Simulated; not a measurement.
How far is PAW off for BN?

```
CELL_PARAMETERS angstrom
2.50399 0.00000 0.00000
-1.25200 2.16852 0.00000
0.00000 0.00000 6.66120
ATOMIC_POSITIONS crystal
B 0.33333 0.66667 0.25000
B 0.66667 0.33333 0.75000
N 0.33333 0.66667 0.75000
N 0.66667 0.33333 0.25000
```

Atoms are numbered in the order listed.

The cell is COD entry 9008997, as deposited and not checked against the literature; nothing was relaxed.

Levels of theory: DFT, PBE, PAW with the program's default frozen-core files, scalar-relativistic; DFT, PBE, all-electron PAW with datasets made for the crystal, scalar-relativistic; DFT, PBE, all-electron LAPW, scalar-relativistic.

For PAW: a Γ-centred 11×11×4 k mesh, Fermi–Dirac smearing of 0.02 eV, cutoff 420 eV, no spin polarisation. The crystal-made all-electron datasets (AE datasets) take a cutoff of 580 eV at this cell. LAPW targets a basis error of 1 meV/atom. The runs share mesh, smearing and spin set-up. Plane-wave (PAW) pressures include the program's estimate of the Pulay term.

Stress and pressure are positive in compression.

Levels count from the top of the valence band.

```csv
quantity,PAW,AE datasets,LAPW
pressure (GPa),3.32,3.29,3.29
stress xx (GPa),?,3.50,3.50
stress zz (GPa),2.84,2.86,2.86
band gap (eV),4.259,4.252,4.252
highest filled level at A (eV),-1.340,-1.346,-1.346
lowest empty level at A (eV),7.561,7.566,7.566
highest filled level at L (eV),-0.944,-0.945,-0.945
lowest empty level at L (eV),4.718,4.712,4.711
field gradient Vzz at B1 (10²¹ V/m²),2.82,2.90,–
field gradient Vzz at N3 (10²¹ V/m²),?,?,–
```

Task: Fill in "PAW" for the row "field gradient Vzz at N3 (10²¹ V/m²)".

Result: -0.33.

Task: What belongs in the row "field gradient Vzz at N3 (10²¹ V/m²)", column "AE datasets"?

Result: -0.16.

Task: Give the missing entry: row "stress xx (GPa)", column "PAW".

Result: 3.56.

Cost: 3 timed runs behind this (inputs of 4 atoms) needed 13 to 42 s of wall time each, on one thread of Intel Xeon Platinum 8488C (Sapphire Rapids), where recorded. Some hosts were shared, so the times are rough. The program was a development build.
